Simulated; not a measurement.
## LaSi

Level of theory: DFT, r²SCAN, scalar-relativistic, no spin polarisation; plane waves to 500 eV with PAW datasets, 8×8×4 k-mesh, Gaussian smearing of 0.05 eV; PAW files: the program's generated set soft_2.

```
CELL_PARAMETERS angstrom
2.30610 -6.74310 0.00000
2.30610 6.74310 0.00000
0.00000 0.00000 6.64095
ATOMIC_POSITIONS crystal
La 0.27531 0.72469 0.25000
La 0.72469 0.27531 0.75000
La 0.55095 0.44905 0.25000
La 0.44905 0.55095 0.75000
Si 0.09119 0.90881 0.93626
Si 0.90881 0.09119 0.06374
Si 0.90881 0.09119 0.43626
Si 0.09119 0.90881 0.56374
```

The chain of runs began from a structure of the Materials Project database, expanded in volume; all values here are this work's own. Such entries can be computed or ordered models and not known phases.

The cell is relaxed to zero pressure at this level.

The cell has space group Cmcm (read at 0.01 Å). In it the stress is -0.01, -0.01, -0.01, 0.00, 0.00, 0.00 GPa and the largest force component 0.002 eV/Å. Each change below starts from this cell, without further relaxation. Stress is in GPa, positive in compression, in the order xx, yy, zz, yz, xz, xy; energies are counted from the cell above and are free energies with the smearing's entropy, which match forces and stress in a metal.

Task: What happens when atom 7 (Si) is moved by 0.05 Å along x?

Result: The energy changes by 6.9 meV per cell, and the force on it along the shift is -0.275 eV/Å (−F/u = 5.50 eV/Å²). Stress: -0.01, 0.00, 0.00, 0.00, 0.00, -0.06.
```
atom  Fx (eV/Å)      Fy      Fz
 La1      0.090   0.007  -0.003
 La2      0.017   0.000   0.000
 La3      0.053  -0.006  -0.003
 La4      0.082  -0.001   0.006
 Si5      0.003  -0.001  -0.002
 Si6     -0.003   0.001   0.005
 Si7     -0.275   0.000  -0.003
 Si8      0.033   0.000   0.002
```
In a harmonic crystal the energy would rise by −½F·u = ½ × 5.50 × 0.05² eV = 6.9 meV, which matches.

Task: What stress follows from an engineering strain of 2 % in xz, atoms carried along?

Result: 0.03, 0.01, 0.03, 0.00, -1.36, 0.00 GPa; the energy changes by 17.6 meV per cell.
The change of the stress over the strain gives a clamped-atom stiffness of about 68 GPa for this component.
In a harmonic crystal the energy would rise by V(½Cε² − σ₀ε), with σ₀ the stress of the unstrained cell, = 17.6 meV, which matches.

Task: All atoms and the cell are disturbed at random:
```
CELL_PARAMETERS angstrom
2.32758 -6.67885 0.03861
2.27058 6.65935 -0.03497
0.00524 -0.03623 6.61940
ATOMIC_POSITIONS crystal
La 0.28154 0.72881 0.25194
La 0.73462 0.29617 0.75099
La 0.55298 0.44706 0.25456
La 0.44148 0.54510 0.74310
Si 0.09216 0.90585 0.93565
Si 0.91439 0.09205 0.06231
Si 0.90371 0.08619 0.44366
Si 0.07912 0.89877 0.55779
```
Give the energy change, the stress and the forces.

Result: 117.4 meV per cell; stress 1.60, 1.42, 1.13, 0.48, -0.05, 0.67 GPa.
```
atom  Fx (eV/Å)      Fy      Fz
 La1     -0.079  -0.021  -0.129
 La2     -0.640  -0.551   0.015
 La3     -0.132   0.115  -0.397
 La4      0.206   0.100   0.491
 Si5      0.177   0.262   0.049
 Si6     -0.054   0.077   0.137
 Si7      0.124   0.075  -0.417
 Si8      0.398  -0.058   0.253
```

For elements this heavy, spin–orbit coupling would shift levels and gaps; it isn't included here.

Run times: 4 timed runs behind this (r2SCAN single point; inputs of 8 atoms) took 8.8 to 34 s of wall time each, on 4 threads of AMD EPYC 9R45 (Zen 5). Launch command: `dft run input.yaml --threads 4 --pin off --max-ram 8192MiB --backend cpu --events-out ev --progress --plain --runs-dir out`. The hosts were shared, so the times are rough. The program was a development build.
